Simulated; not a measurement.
**Stiffness of compounds in space group Fd-3m**

The calculation used an electronic-structure code, DFT, PBEsol, all-electron LAPW, scalar-relativistic.

All compounds have space group Fd-3m with 4 atoms in the primitive cell. V0, B0 and B0′ come from third-order Birch–Murnaghan fits to pressures at five volumes, with shape and internal coordinates held; prototypes and MP cells needn't be known phases. No run is spin-polarised.

No spin–orbit coupling, which matters for the heavy atoms here.

LiIn: Li 8b (0.000 0.000 0.500), In 8a (0.500 0.000 0.500); COD 1539527, reported, may be off; 9×9×9 mesh, smearing 0.03 eV; no spin
NaIn: Na 8b (0.000 0.000 0.500), In 8a (0.500 0.000 0.500); COD 1538895, reported; 9×9×9 mesh, smearing 0.08 eV; no spin
NaTl: Na 8a (0.500 0.000 0.500), Tl 8b (0.000 0.000 0.500); COD 1541020, measured; 10×10×10 mesh, smearing 0.05 eV; no spin

```json
{"compound": "LiIn", "V0 (Å³/atom)": "?", "B0 (GPa)": "?", "B0′": "5.0"}
{"compound": "NaIn", "V0 (Å³/atom)": "24.46", "B0 (GPa)": "26", "B0′": "4.7"}
{"compound": "NaTl", "V0 (Å³/atom)": "?", "B0 (GPa)": "23", "B0′": "5.1"}
```

(1) Give the missing entry: row "NaTl", column "V0 (Å³/atom)".

(2) What belongs in the row "LiIn", column "B0 (GPa)"?

(3) What belongs in the row "LiIn", column "V0 (Å³/atom)"?

Answers

(1) 26.17.

(2) 38.

(3) 19.47.

Run times: 27 timed runs behind this (inputs of 4 atoms) took 17 to 91 s of wall time each (median 33 s), on one thread of various AMD EPYC, Arm Neoverse and Intel Xeon processors. Launch command: `dft run input.yaml --threads 1 --pin off --max-ram 4096MiB --backend cpu --events-out ev --progress --plain --runs-dir out`. The hosts were shared, and the program was a development build.
